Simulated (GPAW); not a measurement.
# Ti3In (Fm-3m) in GPAW: equation of state

Aim: energy against volume of Ti3In in PBEsol, for its equilibrium volume and stiffness.

All numbers are computed with GPAW 26.7.0; they aren't measurements. Logs are shortened: lines on timing, memory, paths and dates and some standing lists are left out, and cuts for length are marked. The log counts tension as positive stress, the text compression.

## 1. Starting point

It takes space group Fm-3m (No. 225, cubic). The conventional cell has a = 6.642 Å, b = 6.642 Å, c = 6.642 Å, α = 90.00°, β = 90.00°, γ = 90.00°. In (site symmetry m-3m) has 8 Ti at 2.88 Å as nearest neighbours. Ti (site symmetry -43m) is surrounded by 4 In at 2.88 Å and 4 Ti at 2.88 Å. Ti (site symmetry m-3m) is surrounded by 8 Ti at 2.88 Å.

The cell comes from a database or a generator and needn't be the stable form of this composition.

## 2. Equation of state, PBEsol

Input file run.py:

```python
from ase import Atoms
from ase.eos import EquationOfState
from ase.io import Trajectory
from ase.units import GPa
from gpaw import GPAW, PW, setup_paths

setup_paths.insert(0, '.')

atoms = Atoms(['In', 'Ti', 'Ti', 'Ti'],
              cell=[[0.0, 3.321058, 3.321058],
                    [3.321058, 0.0, 3.321058],
                    [3.321058, 3.321058, 0.0]],
              scaled_positions=[[0.5, 0.5, 0.5],
                                [0.25, 0.25, 0.25],
                                [0.0, 0.0, 0.0],
                                [0.75, 0.75, 0.75]],
              pbc=True)

traj = Trajectory('eos.traj', 'w')
volumes, energies = [], []
for x in [0.94, 0.96, 0.98, 1.0, 1.02, 1.04, 1.06]:
    a = atoms.copy()
    a.set_cell(atoms.cell * x**(1 / 3), scale_atoms=True)
    calc = GPAW(mode=PW(600),
                xc='PBEsol',
                kpts={'size': (7, 7, 7), 'gamma': True},
                occupations={'name': 'fermi-dirac', 'width': 0.05},
                nbands=44,
                convergence={'density': 1e-05, 'energy': 1e-05},
                maxiter=150,
                txt=f'eos-{x:.2f}.txt')
    a.calc = calc
    energies.append(a.get_potential_energy(force_consistent=True))
    volumes.append(a.get_volume())
    p = -a.get_stress()[:3].mean() / GPa
    calc.write(f'eos-{x:.2f}.gpw')
    traj.write(a)
    print(f'{x:.2f} {volumes[-1]:10.4f} A^3 {energies[-1]:14.6f} eV {p:9.3f} GPa', flush=True)

v0, e0, B = EquationOfState(volumes, energies, eos='birchmurnaghan').fit()
print(f'V0 = {v0:.4f} A^3, E0 = {e0:.6f} eV, B0 = {B / GPa:.2f} GPa')
```

Potentials or basis: PAW data sets generated in the run's folder for this functional, pw.

Started as:

```bash
gpaw-setup -f PBEsol In Ti
OMP_NUM_THREADS=1 python run.py
```

Log:

```text
__  _  _
 | _ |_)|_||  |
 |__||  | ||/\| - 26.7.0

Input parameters:
  mode=PW(ecut=600.0),
  convergence={'density': 1e-05, 'energy': 1e-05},
  kpts=MonkhorstPack(size=(7, 7, 7), gamma=True),
  maxiter=150,
  nbands=44,
  occupations=Occupations(name='fermi-dirac', width=0.05),
  xc=XC(name='PBEsol')

Diagonalizing LCAO Hamiltonian
Converting LCAO to pw mode

                      Ti

                 In

            Ti

       Ti

Atoms  # Å, Bohr magnetons
|   | symbol |        x |        y |        z |    initial magnetic moments |
|---|--------|----------|----------|----------|-----------------------------|
| 0 |     In | 3.253262 | 3.253262 | 3.253262 | ( 0.0000,  0.0000,  0.0000) |
| 1 |     Ti | 1.626631 | 1.626631 | 1.626631 | ( 0.0000,  0.0000,  0.0000) |
| 2 |     Ti | 0.000000 | 0.000000 | 0.000000 | ( 0.0000,  0.0000,  0.0000) |
| 3 |     Ti | 4.879893 | 4.879893 | 4.879893 | ( 0.0000,  0.0000,  0.0000) |

Unit cell  # Å
| periodic |        x |        y |        z |  lengths |    angles |
|----------|----------|----------|----------|----------|-----------|
|      yes | 0.000000 | 3.253262 | 3.253262 | 4.600808 | 60.000000 |
|      yes | 3.253262 | 0.000000 | 3.253262 | 4.600808 | 60.000000 |
|      yes | 3.253262 | 3.253262 | 0.000000 | 4.600808 | 60.000000 |

Number of symmetries: 48
Symmetry operations  # r_c * U_cc + t_c -> r_c
|    | kind |            matrix            |
|----|------|------------------------------|
|  0 |  σ   |  1, 0, 0,  1, 0,-1,  1,-1, 0 |
|  1 |  C2  |  1, 0, 0,  1,-1, 0,  1, 0,-1 |
|  2 |  E   |  1, 0, 0,  0, 1, 0,  0, 0, 1 |
|  3 |  σ   |  1, 0, 0,  0, 0, 1,  0, 1, 0 |
|  4 |  C4  |  1, 0,-1,  1, 0, 0,  1,-1, 0 |
|  5 |  S6  |  1, 0,-1,  1,-1, 0,  1, 0, 0 |
|  6 |  σ   |  1, 0,-1,  0, 1,-1,  0, 0,-1 |
|  7 |  C3  |  1, 0,-1,  0, 0,-1,  0, 1,-1 |
|  8 |  S6  |  1,-1, 0,  1, 0, 0,  1, 0,-1 |
|  9 |  C4  |  1,-1, 0,  1, 0,-1,  1, 0, 0 |
| 10 |  C3  |  1,-1, 0,  0,-1, 1,  0,-1, 0 |
| 11 |  σ   |  1,-1, 0,  0,-1, 0,  0,-1, 1 |
| 12 |  σ   |  0, 1, 0,  1, 0, 0,  0, 0, 1 |
| 13 |  C4  |  0, 1, 0,  0, 1,-1, -1, 1, 0 |
| 14 |  C3  |  0, 1, 0,  0, 0, 1,  1, 0, 0 |
| 15 |  S6  |  0, 1, 0, -1, 1, 0,  0, 1,-1 |
| 16 |  C2  |  0, 1,-1,  1, 0,-1,  0, 0,-1 |
| 17 |  σ   |  0, 1,-1,  0, 1, 0, -1, 1, 0 |
| 18 |  S4  |  0, 1,-1,  0, 0,-1,  1, 0,-1 |
| 19 |  C4  |  0, 1,-1, -1, 1, 0,  0, 1, 0 |
| 20 |  C3  |  0, 0, 1,  1, 0, 0,  0, 1, 0 |
| 21 |  σ   |  0, 0, 1,  0, 1, 0,  1, 0, 0 |
| 22 |  S6  |  0, 0, 1,  0,-1, 1, -1, 0, 1 |
| 23 |  C4  |  0, 0, 1, -1, 0, 1,  0,-1, 1 |
| 24 |  S4  |  0, 0,-1,  1, 0,-1,  0, 1,-1 |
| 25 |  C3  |  0, 0,-1,  0, 1,-1,  1, 0,-1 |
| 26 |  C2  |  0, 0,-1,  0,-1, 0, -1, 0, 0 |
| 27 |  S6  |  0, 0,-1, -1, 0, 0,  0,-1, 0 |
| 28 |  S4  |  0,-1, 1,  1,-1, 0,  0,-1, 0 |
| 29 |  C4  |  0,-1, 1,  0, 0, 1, -1, 0, 1 |
| 30 |  C2  |  0,-1, 1,  0,-1, 0,  1,-1, 0 |
| 31 |  σ   |  0,-1, 1, -1, 0, 1,  0, 0, 1 |
| 32 |  C3  |  0,-1, 0,  1,-1, 0,  0,-1, 1 |
| 33 |  S6  |  0,-1, 0,  0, 0,-1, -1, 0, 0 |
| 34 |  S4  |  0,-1, 0,  0,-1, 1,  1,-1, 0 |
| 35 |  C2  |  0,-1, 0, -1, 0, 0,  0, 0,-1 |
| 36 |  C2  | -1, 1, 0,  0, 1, 0,  0, 1,-1 |
| 37 |  S6  | -1, 1, 0,  0, 1,-1,  0, 1, 0 |
| 38 |  S4  | -1, 1, 0, -1, 0, 1, -1, 0, 0 |
| 39 |  C3  | -1, 1, 0, -1, 0, 0, -1, 0, 1 |
[... 64 lines left out ...]
      rc: 0.36  # [Å]
      lmax: 2
    cutoffs:
      filter: 2.09  # [Å]
      core: 2.48  # [Å]
    projectors
    | kind |    occ | energy [eV] | rcut [Å] |
    |------|--------|-------------|----------|
    |   5s |  2.000 |      -8.248 |    1.185 |
    |   5p |  1.000 |      -2.521 |    1.244 |
    |   4d | 10.000 |     -18.596 |    1.148 |
    |    s |        |      18.964 |    1.185 |
    |    p |        |      24.691 |    1.244 |
    |    d |        |       8.615 |    1.148 |

    Using partial waves for In as LCAO basis

  Ti:
    name:    Titanium
    Z:       22.0
    valence: 12
    core:    10
    charge:  0.0  # [|e|]
    compensation charges:
      type: gauss
      rc: 0.38  # [Å]
      lmax: 2
    cutoffs:
      filter: 2.23  # [Å]
      core: 1.02  # [Å]
    projectors
    | kind |    occ | energy [eV] | rcut [Å] |
    |------|--------|-------------|----------|
    |   3s |  2.000 |     -62.441 |    1.270 |
    |   4s |  2.000 |      -4.477 |    1.270 |
    |   3p |  6.000 |     -38.776 |    1.058 |
    |   4p |  0.000 |      -1.449 |    1.058 |
    |   3d |  2.000 |      -4.275 |    1.058 |
    |    d |        |      22.937 |    1.058 |

    Using partial waves for Ti as LCAO basis

Reference energy: -229495.852166  # eV

eigensolver:
  PPCG
  Converge bands: occupied
  niter=2

density mixing:
  MSR1-Mixer
  Pratt-step length: 0.05
  Maximum mixing coefficient: 0.75
  Old densities: 10
  SVD Regularization: 0.005
  Good broyden scale: 1.0
  Trust region scale: 1.0
  Backstep threshold: 4.0
  History deletion threshold: 6.0
  Fourier metric: weight=20.0, sigma=0.015

occupation numbers:
  Fermi-Dirac:
    width: 0.0500  # eV

poisson solver:
  ecut: 4800.0  # eV

xc functional:
  name: PBEsol with 2 nearest neighbor stencil

convergence criteria:
- Maximum integral of absolute [dens]ity change: 1e-05 electrons / valence electron
- Maximum [total energy] change in last 3 cyles: 1e-05 eV / valence electron
- Maximum integral of absolute [eigenst]ate change: 4e-08 eV^2 / valence electron
maximum number of iterations: 150

SCF iterations
|iter     | |      energy | eigst |  dens |
|---------|-|-------------|-------|-------|
|iter:   1| |  -25.670994 | +0.09 |       |
|iter:   2| |  -25.553689 | -2.14 | -1.33 |
|iter:   3| |  -25.617053 | -1.24 | -1.36 |
|iter:   4| |  -25.094868 | -1.87 | -1.28 |
|iter:   5| |  -24.980900 | -2.37 | -1.69 |
|iter:   6| |  -24.980241 | -2.99 | -2.03 |
|iter:   7| |  -24.982494 | -3.11 | -2.32 |
|iter:   8| |  -24.982187 | -4.37 | -2.90 |
|iter:   9| |  -24.982211c| -5.35 | -3.65 |
|iter:  10| |  -24.982215c| -6.45 | -4.24 |
|iter:  11| |  -24.982215c| -7.48c| -4.83 |
|iter:  12| |  -24.982215c| -7.70c| -5.16c|

Converged in 12 steps
Energy contributions relative to reference atoms: (reference = -229495.852166)

Energy contributions:
  Kinetic:          28.243814
  Coulomb:         -23.552298
  Zero:              0.153310
  External:          0.000000
  Xc:              -29.794878
  Entropy:          -0.064327
  Spinorbit:         0.000000
  ----------------------------
  Free energy:     -25.014379
  Extrapolated:    -24.982215

dipole moment: (-20.722115, -20.722115, -20.722115)  # |e|*Ang

Fermi level: 9.120
Eigenvalues  # (at kpt = [0.000, 0.000, 0.000])
| band index |      eig [eV] | occ [0-2] |
|------------|---------------|-----------|
|          0 |       -47.281 |     2.000 |
|        ... |               |           |
|         15 |        -4.675 |     2.000 |
|         16 |        -4.675 |     2.000 |
|         17 |         0.952 |     2.000 |
|         18 |         7.293 |     2.000 |
|         19 |         7.293 |     2.000 |
|         20 |         7.293 |     2.000 |
[... 8 lines left out ...]
|         29 |        11.942 |     0.000 |
|         30 |        11.942 |     0.000 |
|        ... |               |           |
|         43 |        18.216 |     0.000 |

No gap
No difference between direct/indirect transitions

Stress tensor  # eV/Ang^3
|         x |         y |         z |
|-----------|-----------|-----------|
| -0.004951 |  0.000000 |  0.000000 |
|  0.000000 | -0.004951 |  0.000000 |
|  0.000000 |  0.000000 | -0.004951 |

# Writing to eos-0.94.gpw (mode='')
```

stdout:

```text
0.94    68.8632 A^3     -25.014379 eV     0.793 GPa
0.96    70.3284 A^3     -25.016739 eV    -1.666 GPa
0.98    71.7936 A^3     -24.997640 eV    -3.877 GPa
1.00    73.2587 A^3     -24.959081 eV    -5.865 GPa
1.02    74.7239 A^3     -24.902869 eV    -7.651 GPa
1.04    76.1891 A^3     -24.831621 eV    -9.255 GPa
1.06    77.6543 A^3     -24.745949 eV   -10.695 GPa
V0 = 69.7458 A^3, E0 = -25.018552 eV, B0 = 117.48 GPa
```

eos-0.98.txt:

```text
SCF iterations
|iter     | |      energy | eigst |  dens |
|---------|-|-------------|-------|-------|
|iter:   1| |  -25.643694 | +0.05 |       |
|iter:   2| |  -25.521513 | -2.16 | -1.33 |
|iter:   3| |  -25.633002 | -1.23 | -1.35 |
|iter:   4| |  -25.080073 | -1.88 | -1.26 |
|iter:   5| |  -24.963704 | -2.43 | -1.66 |
[... 36 lines left out ...]
|         20 |         6.896 |     2.000 |
[... 8 lines left out ...]
|         29 |        11.332 |     0.000 |
|         30 |        11.332 |     0.000 |
|        ... |               |           |
|         43 |        17.280 |     0.000 |

No gap
No difference between direct/indirect transitions

Stress tensor  # eV/Ang^3
|         x |         y |         z |
|-----------|-----------|-----------|
|  0.024199 |  0.000000 | -0.000000 |
|  0.000000 |  0.024199 | -0.000000 |
| -0.000000 | -0.000000 |  0.024199 |

# Writing to eos-0.98.gpw (mode='')
```

It took 7.4 min on 1 thread of Arm Neoverse V1, shared host; peak memory 0.32 GiB.

Results:

| Property | Result |
| --- | --- |
| Equilibrium volume | 17.44 Å³/atom |
| Bulk modulus | 117 GPa |
| Pressure derivative of the bulk modulus | 4.2 |

Energy against volume, from the lowest point:
```csv
volume (Å³/atom),energy (meV/atom)
17.216,0.59
17.582,0.00
17.948,4.77
18.315,14.41
18.681,28.47
19.047,46.28
19.414,67.70
```
